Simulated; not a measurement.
# Polymorphs of GeMo3

The calculation used DFT PBE, scalar-relativistic, plane waves, PAW. Settings: cutoff 420 eV, Γ-centred meshes no coarser than 0.19 Å⁻¹ for metals and 0.3 Å⁻¹ for insulators (2π included), Gaussian smearing.

These are static lattice energies at zero pressure. Larger cells and other orderings weren't all tried, so the list isn't exhaustive. For metals, differences of a few meV/atom aren't resolved. No run is spin-polarised.

```
#        started from       space group  atoms  V (Å³/atom)  ΔE (meV/atom)  gap on mesh (eV)
1       database cell   Pm-3n (No. 223)      8         15.2              0              0.00
2  TiAl3 (D0_22) type  I4/mmm (No. 139)      4         15.5            252              0.00
3   Cu3Au (L1_2) type   Pm-3m (No. 221)      4         15.4            305              0.00
4           Li3N type  P6/mmm (No. 191)      4         20.4           1449              0.00
5           ReO3 type   Pm-3m (No. 221)      4         25.3           2610              0.00
```

The lowest structure: Space group Pm-3n (No. 223), cubic, a = 4.959 Å. Ge has 12 Mo at 2.77 Å; Mo has 2 Mo at 2.48 Å, 4 Ge at 2.77 Å and 8 Mo at 3.04 Å. Its energy against the elements is -0.15 eV/atom. Formation energies are uncorrected and refer to the lowest elemental structures computed at the same level.

```cif
data_structure
_symmetry_space_group_name_H-M 'Pm-3n'
_symmetry_Int_Tables_number 223
_cell_length_a 4.9590
_cell_length_b 4.9590
_cell_length_c 4.9590
_cell_angle_alpha 90.000
_cell_angle_beta 90.000
_cell_angle_gamma 90.000
_cell_volume 121.95
loop_
_atom_site_label
_atom_site_type_symbol
_atom_site_symmetry_multiplicity
_atom_site_Wyckoff_symbol
_atom_site_fract_x
_atom_site_fract_y
_atom_site_fract_z
_atom_site_occupancy
Ge1 Ge 2 a 0.00000 0.00000 0.00000 1
Mo1 Mo 6 c 0.25000 0.00000 0.50000 1
```

The second: Space group I4/mmm (No. 139), tetragonal, a = 3.711 Å, c = 9.004 Å. Around Ge lie 4 Mo at 2.62 Å and 8 Mo at 2.92 Å; Mo on Wyckoff site b (1 atom of the primitive cell) has 4 Ge at 2.62 Å and 8 Mo at 2.92 Å; Mo on Wyckoff site d (2 atoms of the primitive cell) has 4 Mo at 2.62 Å, 4 Ge at 2.92 Å and 4 Mo at 2.92 Å.

Time and hardware: 9 of the runs behind this took 1.4 s to 3.9 min of wall time each (median 53 s), on 1 to 4 threads of various Arm Neoverse and Intel Xeon processors (where recorded). Launch command of the longest: `dft run input.yaml --threads 1 --pin off --max-ram 2560MiB --backend cpu --events-out ev --progress --plain --runs-dir out`. Some hosts were shared, and the program was a development build.
